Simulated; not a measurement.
# Computed properties of LaF$_{3}$

```yaml
crystal:
  lattice:
    - [-1.94111, 1.94111, 3.33481]
    - [1.94111, -1.94111, 3.33481]
    - [1.94111, 1.94111, -3.33481]
  atoms:
    - { symbol: La, position: [0.00000, 0.00000, 0.00000] }
    - { symbol: F, position: [0.75000, 0.25000, 0.50000] }
    - { symbol: F, position: [0.50000, 0.50000, 0.00000] }
    - { symbol: F, position: [0.25000, 0.75000, 0.50000] }
```

Atom numbers follow the list: La1, F2, F3, F4.

Structure from Materials Project entry mp-323 (possibly hypothetical), not relaxed further.

Spin–orbit coupling is left out, though it moves levels of the heavy atoms by tenths of an eV or more.

Methods: DFT, r2SCAN, all-electron LAPW, scalar-relativistic; DFT, r2SCAN, PAW with the program's default frozen-core files, scalar-relativistic; DFT, r2SCAN, all-electron PAW with datasets made for the crystal, scalar-relativistic.

For LAPW: a Γ-centred 10×10×10 k mesh, Fermi–Dirac smearing of 0.02 eV, basis error target 1 meV/atom, no spin polarisation. PAW takes a cutoff of 500 eV at this cell (files made with PBE, cores remade for this functional). The crystal-made all-electron datasets (AE datasets) take a cutoff of 460 eV at this cell. The runs share mesh, smearing and spin set-up. Values come from LAPW unless marked.

No spin–orbit coupling: at heavy atoms the gradients can be off by tens of per cent for that reason.

```json
{"Pressure at this cell": "-3.02 GPa", "Band gap": "5.76 eV, direct at X (0, 0, 0.5)", "Löwdin charges (with 0.07 e of the cell spilling out of the atomic basis, so their sizes and signs hang on that basis)": "La1 1.43, F2 -0.42, F3 -0.51 e", "Bader charges (from the PAW run)": "La1 +2.41, F2 -0.80, F3 -0.81 e", "Field gradients Vzz (crystal-made datasets)": "La1 -2.47 (η = 0.00), F2 2.30 (η = 0.00), F3 -6.18 (η = 0.00) in 10²¹ V/m²", "Volume per atom": "12.57 Å³"}
```

Timing: 3 timed runs behind this (inputs of 4 atoms) took 49 s to 1.8 min of wall time each, on one thread of Intel Xeon Platinum 8259CL (Skylake/Cascade Lake). Launch command: `dft run input.yaml --threads 1 --pin off --max-ram 4096MiB --backend cpu --events-out ev --progress --plain --runs-dir out`. The hosts were shared, and the program was a development build.
